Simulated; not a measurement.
**Density of states of SrHI**

```cif
data_structure
_symmetry_space_group_name_H-M 'P4/nmm:1'
_symmetry_Int_Tables_number 129
_cell_length_a 4.3710
_cell_length_b 4.3710
_cell_length_c 8.4500
_cell_angle_alpha 90.000
_cell_angle_beta 90.000
_cell_angle_gamma 90.000
_cell_volume 161.44
loop_
_atom_site_label
_atom_site_type_symbol
_atom_site_symmetry_multiplicity
_atom_site_Wyckoff_symbol
_atom_site_fract_x
_atom_site_fract_y
_atom_site_fract_z
_atom_site_occupancy
Sr1 Sr 2 c 0.00000 0.50000 0.20000 1
H1 H 2 a 0.00000 0.00000 0.00000 1
I1 I 2 c 0.00000 0.50000 0.70000 1
```

The runs use the primitive cell with vectors (4.371, 0.000, 0.000), (0.000, 4.371, 0.000), (0.000, 0.000, 8.450) Å, to which the k mesh refers.

The cell comes from COD entry 9009184, which wasn't checked; take it as a given geometry.

Spin–orbit coupling is left out, though it moves levels of the heavy atoms by tenths of an eV or more.

Level of theory: DFT, PBE, all-electron LAPW, scalar-relativistic.

Settings: a Γ-centred 5×5×3 k mesh, Fermi–Dirac smearing of 0.02 eV, basis error target 1 meV/atom, no spin polarisation.

States per eV and cell, averaged over 0.4 eV, from -3.9 to 3.9 eV, with energies (bin centres) from the valence-band top; empty bins are left out. The partial columns, the largest 4 alone, are projections on Löwdin-orthogonalised atomic shells (those that the program's projection atoms carry: the occupied ones and, for some elements, an empty d or f shell; other empty shells have no column), summed over atoms of an element. Weights on diffuse s and p shells depend on that basis and aren't pure angular character.

```csv
E (eV),total,I 5p,H 1s,Sr 5s,Sr 4p
-3.8,1.38,1.02,0.10,0.22,0.01
-3.4,6.63,5.15,0.52,0.72,0.07
-3.0,2.67,2.39,0.06,0.13,0.03
-2.6,7.69,7.00,0.29,0.12,0.07
-2.2,10.34,9.50,0.48,0.06,0.07
-1.8,1.29,1.23,0.02,0.00,0.01
-1.0,0.02,0.00,0.01,0.00,0.00
-0.6,4.10,0.72,2.90,0.14,0.01
-0.2,5.89,1.35,3.89,0.19,0.02
2.2,0.01,0.00,0.00,0.00,0.00
2.6,0.19,0.00,0.00,0.00,0.00
3.0,0.45,0.00,0.00,0.01,0.00
3.4,1.32,0.01,0.01,0.20,0.00
3.8,5.64,0.07,0.07,1.17,0.00
```

Problem. Which of the resolved shells contributes most in the top eV of the valence band?

Solution. H 1s, with 68 % of all states there; I 5p follows with 21 %.

Timing: the run behind this (6 atoms in its input) took 46 s on 2 threads (processor not recorded). The program was a development build.
